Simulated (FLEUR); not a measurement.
TaRu:

```xyz
2
Lattice="3.0530 0.0000 0.0000 0.0000 3.0530 0.0000 0.0000 0.0000 3.3890" Properties=species:S:1:pos:R:3 pbc="T T T"
Ta    1.5265    1.5265    1.6945
Ru    0.0000    0.0000    0.0000
```

| Quantity | Value |
| --- | --- |
| Program | FLEUR MaX-R8.1 (later development tree) |
| Task | single point |
| Functional | PBE |
| Potentials or basis | all-electron |
| Basis | FLAPW |
| Kmax | 3.8 1/bohr |
| k mesh | 9 × 9 × 8 |
| Occupations | fermi-dirac, width 0.05 eV |
| Spin | no spin polarisation |
| Gmax | 11.8 1/bohr |
| Muffin-tin radii | Ta 2.39, Ru 2.27 bohr |
| lmax | Ta 10, Ru 9 |
| Local orbitals a species | Ta 4, Ru 5 |
| Max iterations | 60 |
| Mixing factor | 0.05 |
| Mixer | Anderson |
| Mixer history | 15 |
| Density convergence | 1e-05 me/bohr^3 |

On this cell: largest force under 0.003 eV/Å; band gap on the k mesh none (metal or under the smearing width).

The same run follows on a disturbed copy (atoms moved at random, drawn with an rms of 0.05 Å):

```
Ta Ru
1.0
     3.05300    0.00000    0.00000
     0.00000    3.05300    0.00000
     0.00000    0.00000    3.38900
Ta Ru
1 1
Direct
  0.50184 0.50885 0.48468
  0.00102 0.99335 0.99641
```

Question: What changes?

Answer: The energy (extrapolated to zero smearing) moves by +5.2 meV/atom; largest force 0.337 eV/Å; band gap on the k mesh none (metal or under the smearing width).

Forces in eV/Å, atoms in the order of the input:
```
Ta  -0.014 -0.258  0.217
Ru   0.014  0.258 -0.217
```

Timing: of two timed runs behind this (PBE single point; inputs of 2 atoms), the shorter took 98 s of wall time and the longer 21 min, on one thread of Arm Neoverse V2. Launch command: `inpgen -f crystal.txt -profile fastHighL; fleur_MPI`. The hosts were shared with other jobs.
